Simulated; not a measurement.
Input and command of a calculation (plane waves; scalar-relativistic PAW potentials unless the input names others):

```yaml
crystal:
  lattice:
    - [-6.1231144335, 0.0, 0.0]
    - [-3.0615572167, -5.3027726497, 0.0]
    - [-1.2246228867, 0.0, 10.872309938]
  atoms:
    - { symbol: K, position: [-0.01688, 1.0, 0.0844] }
    - { symbol: K, position: [-0.11688, 0.0, 0.5844] }
    - { symbol: K, position: [0.2502223438, 0.3333333333, 0.4155549477] }
    - { symbol: K, position: [0.4835556771, 0.6666666667, 0.9155549477] }
    - { symbol: K, position: [0.1826843229, 0.3333333333, 0.7532450523] }
    - { symbol: K, position: [0.6160176562, 0.6666666667, 0.2532450523] }
    - { symbol: Sb, position: [0.3164533333, 0.3333333333, 0.0844] }
    - { symbol: Sb, position: [0.5497866667, 0.6666666667, 0.5844] }
basis:
  ecutwfc: 420
kpoints:
  mp_grid: { grid: [6, 6, 3] }
hamiltonian:
  xc: pbe
scf:
  occupations: { method: tetrahedron_uncorrected }
  lower_state_search: light
  mixing: { preconditioner: resta }
output:
  forces: true
  eigenvalues: true
  stress: true
```

```bash
dft run input.yaml --threads 2 --pin off --max-ram 5120MiB --backend cpu --events-out ev --progress --plain --runs-dir out
```

Abridged log:
```
Basis set: ecut = 420 eV, 6895 PW (Γ), exchange–correlation on 90×90×150 points (8 copies of the dense FFT grid, shifted against one another)
Bands: 52, of which v1, the nominal top of the filled ones, is band 42 counted from 1 (41 counted from 0)
Symmetry: 1 space group operations
k-points: 56 of 108 (time reversal used)
SCF iter   1: F=—  HF=-22198.575109 eV  |F-HF|=—  |Δ(HF+E_count)|=         —  Δρ=9.22e-4  dr2=7.47e-3  ethr=1.77e-3  ⟨swp⟩=9.7  Hψ=14133  notcnv=0  defer=10
SCF iter   2: F=—  HF=-22198.576812 eV  |F-HF|=—  |Δ(HF+E_count)|=   1.70e-3  Δρ=4.35e-4  dr2=1.48e-3  ethr=8.89e-6  ⟨swp⟩=4.3  Hψ=6012  notcnv=0  defer=232
SCF iter   3: F=—  HF=-22198.577606 eV  |F-HF|=—  |Δ(HF+E_count)|=   7.94e-4  Δρ=1.63e-4  dr2=3.53e-4  ethr=1.76e-6  ⟨swp⟩=3.1  Hψ=3788  notcnv=0  defer=232
SCF iter   4: F=—  HF=-22198.577791 eV  |F-HF|=—  |Δ(HF+E_count)|=   1.85e-4  Δρ=8.05e-5  dr2=1.51e-4  ethr=4.20e-7  ⟨swp⟩=4.7  Hψ=5506  notcnv=0  defer=232
SCF iter   5: F=—  HF=-22198.577821 eV  |F-HF|=—  |Δ(HF+E_count)|=   2.99e-5  Δρ=2.78e-5  dr2=6.77e-6  ethr=1.80e-7  ⟨swp⟩=3.0  Hψ=3671  notcnv=0  defer=232
SCF iter   6: F=—  HF=-22198.577774 eV  |F-HF|=—  |Δ(HF+E_count)|=   4.74e-5  Δρ=1.04e-5  dr2=1.04e-6  ethr=8.06e-9  ⟨swp⟩=4.0  Hψ=5236  notcnv=0  defer=232
SCF iter   7: F=-22198.577774 eV  HF=-22198.577774 eV  |F-HF|=4.17e-8  |Δ(HF+E_count)|=   7.04e-7  Δρ=3.48e-6  dr2=8.70e-8  ethr=1.19e-10  ⟨swp⟩=8.7  Hψ=15893  notcnv=0
SCF 1 converged in 7 iterations: F = -22198.577774 eV  dr2 = 8.70e-8
SCF converged after 7 iterations
Free energy (F): -22198.577774 eV
Harris-Foulkes:  -22198.577774 eV  (|F-HF|=4.17e-8)
Internal energy: -22198.577774 eV  (E = F + TS)
E sigma→0 (E₀):  -22198.577774 eV
Fermi energy:    3.604345 eV
--- Forces (eV/Å), atoms counted from 1 ---
  atom   1  K      0.40494661    -0.23992927     0.25381313
  atom   2  K      0.01814801    -0.00702455     0.01559755
  atom   3  K      0.00631532     0.00433893    -0.01921636
  atom   4  K     -0.77700201    -0.19521100    -0.63501163
  atom   5  K     -0.14543207    -0.02640976     0.03824546
  atom   6  K     -0.06323939    -0.00270358    -0.08823197
  atom   7  Sb     0.54684420     0.48302184     0.41885415
  atom   8  Sb     0.00940569    -0.01604761     0.01597644
--- Stress (GPa, compression-positive) ---
        0.415746      -0.097417       0.766061
       -0.097417       0.473952       0.271883
        0.766061       0.271883       0.380898
  P = ⅓ Tr σ = 0.4235 GPa (4.235 kbar)
```

Apart from outputs and empty bands, the input differs from a reference run on usual settings in scf.lower_state_search: not typed → "light"; scf.occupations.width: 0.03 → not typed; scf.occupations.method: "gaussian" → "tetrahedron_uncorrected"; scf.mixing.preconditioner: not typed → "resta". The reference, at the same geometry (not necessarily relaxed), gave pressure 0.42 GPa, largest force 1.022 eV/Å, gap on the mesh 0.30 eV. This run converged in 7 SCF iterations (reference: 8) with an energy at zero smearing within 0.01 meV/atom of the reference's, pressure 0.42 GPa, largest force 1.022 eV/Å, gap on the mesh 0.30 eV.

Time: 37 s on 2 threads of Arm Neoverse V2 (shared host), peak memory 0.97 GiB.